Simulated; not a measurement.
## LiPt: pressure against volume

LiPt, P-6m2, a = 2.760 Å, c = 4.229 Å. The structure is a COD entry; whether it is the stable form wasn't checked. The program: PBE, PAW, 420 eV, Γ-centred 18×18×10 mesh on 2 atoms, Gaussian smearing 0.10 eV; no spin polarisation. Shape and atoms are relaxed at each volume; pressure is positive in compression.

```
V (Å³/atom) P (GPa)
     12.275    18.19
     12.693        ?
     13.111     7.66
     13.530     3.53
     13.948     0.01
     14.367    -2.98
     14.785    -5.54
     15.343    -8.35
```

Question: Take V0 = 13.948 Å³/atom, count pressures from its P0 = 0.01 GPa, fit the third-order Birch–Murnaghan form to the other rows, and predict the missing pressure.

Answer: With the Eulerian strain f = ½[(V0/V)^(2/3) − 1] and y = (P − P0)/[3f(1 + 2f)^(5/2)], the form is the line y = B0 + 1.5 B0 (B0′ − 4) f. Rows (f, y): 0.04446, 110.2; 0.02106, 109.2; 0.01025, 108.8; -0.00977, 107.2; -0.01905, 107.0; -0.03079, 106.1. Means f = 0.002693, y = 108.08; Σ(Δf)² = 0.003888, ΣΔfΔy = 0.2153; the slope is their ratio. y = 107.9 + 55.37 f GPa, so B0 = 107.9 GPa and B0′ = 4 + 2 × (55.37)/(3 × 107.9) = 4.34. At V = 12.693, f = 0.03244, y = 109.70 and P = 12.50 GPa. The run gave 12.50 GPa, the same to the digits shown.

Spin–orbit coupling is left out, which can shift energies with elements as heavy as these.

Wall-clock times with 2 atoms in the input, where recorded: PBE fixed-volume relaxation (7 runs), 34 to 44 s each; PBE cell relaxation, 46 s. They ran on one thread of Arm Neoverse V1. Launch command: `dft run input.yaml --threads 1 --pin off --max-ram 2560MiB --backend cpu --events-out ev --progress --plain --runs-dir out`. This isn't a like-for-like benchmark. The hosts were shared with other jobs. The program was a development build.
